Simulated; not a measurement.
# All-electron card of Rb$_{2}$O

```
Rb O
1.0
     0.00000    3.37000    3.37000
     3.37000    0.00000    3.37000
     3.37000    3.37000    0.00000
Rb O
2 1
Direct
  0.25000 0.25000 0.25000
  0.75000 0.75000 0.75000
  0.00000 0.00000 0.00000
```

Atom numbers follow the list: Rb1, Rb2, O3.

The cell is COD entry 9009067, as deposited and not checked against the literature; nothing was relaxed.

All numbers are computed: DFT, PBE, all-electron LAPW, scalar-relativistic; DFT, PBE, PAW with the program's default frozen-core files, scalar-relativistic.

For LAPW: a Γ-centred 7×7×7 k mesh, Fermi–Dirac smearing of 0.03 eV, basis error target 1 meV/atom, no spin polarisation. PAW takes a cutoff of 420 eV at this cell. The runs share mesh, smearing and spin set-up. Values come from LAPW unless marked.

```
Löwdin charges (with 0.30 e of the cell spilling out of the atomic basis, so their sizes and signs hang on that basis) : Rb1 0.79, O3 -1.29 e
Bader charges (from the PAW run)                                                                                       : Rb1 +0.73, O3 -1.46 e
Pressure at this cell                                                                                                  : 14.8 kbar
Volume per atom                                                                                                        : 172.2 bohr³
```

Q: Predict this quantity. Smallest direct gap on the path.

A: 2.17 eV.

Q: Give the computed value. Band gap.

A: 1.50 eV, indirect from X (0.5, 0, 0.5) to Γ.

Timing: of two timed runs behind this (inputs of 3 atoms), the shorter took 9.9 s of wall time and the longer 11 s, on one thread (processor not recorded). Launch command: `dft run input.yaml --threads 1 --pin off --max-ram 3072MiB --backend cpu --events-out ev --progress --plain --runs-dir out`. The program was a development build.
